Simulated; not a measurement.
**Charge transition levels of the C on the P site in InP, term by term**

Computed with an electronic-structure code, DFT PBE, scalar-relativistic, plane waves, PAW. Settings: 420 eV cutoff, 2×2×2 k-mesh, shifted by half a step, Gaussian smearing of 0.02 eV, collinear spin in charge 0 alone.

Host crystal, relaxed:

```
In P
1.0
     0.00000    2.97989    2.97989
     2.97989    0.00000    2.97989
     2.97989    2.97989    0.00000
In P
1 1
Direct
  0.00000 0.00000 0.00000
  0.75000 0.75000 0.75000
```

The C on the P site was set at (0.750, 0.750, 0.750) of the host cell, in a supercell of 32 sites (847 Å³), relaxed at fixed cell in each charge q, from a start with the atoms near it displaced at random. The host's Kohn–Sham gap is 0.44 eV and its static dielectric constant 15.1 (mean). For each charge: the supercell's free energy over the neutral one with q electrons exchanged at the valence band top, F(q) − F(0) + qE_v; the image-charge term; and the term that aligns the potential far from the defect with the host's.

| q | F(q) − F(0) + qE_v (eV) | image charge (eV) | alignment (eV) |
| --- | --- | --- | --- |
| 0 | 0.000 | 0.000 | 0.000 |
| -1 | -0.530 | 0.146 | 0.097 |

Task: Add the terms and find the levels between neighbouring charges, ε(q/q′) = [A(q′) − A(q)]/(q − q′), with and without the two corrections.

Result: A(q): 0.000 eV for 0, -0.288 eV for -1.
| level | corrected (eV over E_v) | uncorrected (eV) |
| --- | --- | --- |
| (0/-1) | -0.29 | -0.53 |

As a check, a point charge in a simple cubic cell of this volume has q²αe²/(2εL) = 0.143 q² eV (e² = 14.40 eV Å, α = 2.837, L = 9.46 Å); the shape of the real cell can change it somewhat. The term grows as q², so it pushes donor levels down and acceptor levels up. The program doubts the alignment for q = -1, so levels beside it are uncertain by about that term.

Task: Which of these charges is lowest with the Fermi level at the valence band top, at mid-gap and at the conduction band bottom?

Result: The line A(q) + qE_F that lies lowest gives the charge: -1 at E_F = 0.00 eV, -1 at E_F = 0.22 eV, -1 at E_F = 0.44 eV. (0/-1) falls outside this Kohn–Sham gap, so the change of charge isn't reached within it; the real gap is usually wider and may hold a localised level, while a level that comes from a carrier in the host's bands only marks the band edge and moves with it. In charge 0 the cell has partly filled levels, from a carrier spread over the host's bands, a defect level that the small cell broadens into a band, or a degenerate defect level, so the levels beside it are doubtful. In charge 0 the extra carrier may sit in the host's bands, sampled away from their edge; a term of -0.29 eV would put the level beside it at that edge (it also undoes corrections that don't apply to a spread carrier) and isn't included above. Charges beyond those computed could lie lower near the band edges.

Task: The neutral defect forms at 3.84 eV with atoms taken from and returned to the elements. What are the formation energies at those three Fermi levels, and what share of sites would hold the defect at 1200 K with E_F at mid-gap, if the host still stood at that temperature?

Result: E_f = E_f(0) + A(q) + qE_F = 3.55, 3.33, 3.11 eV. In the dilute limit the share is exp(−E_f/k_BT) = exp(−3.330/0.1034) = 1.0×10⁻¹⁴, leaving out degeneracy and vibrational entropy. Both elements stand at their elemental potentials, a limit that the host or competing compounds often put out of reach. The small cell and the narrow Kohn–Sham gap leave errors of tenths of an eV or more, which change the share by orders of magnitude.

Cost: 3 runs of about 34 core-minutes in all, on Arm Neoverse V2 (shared hosts).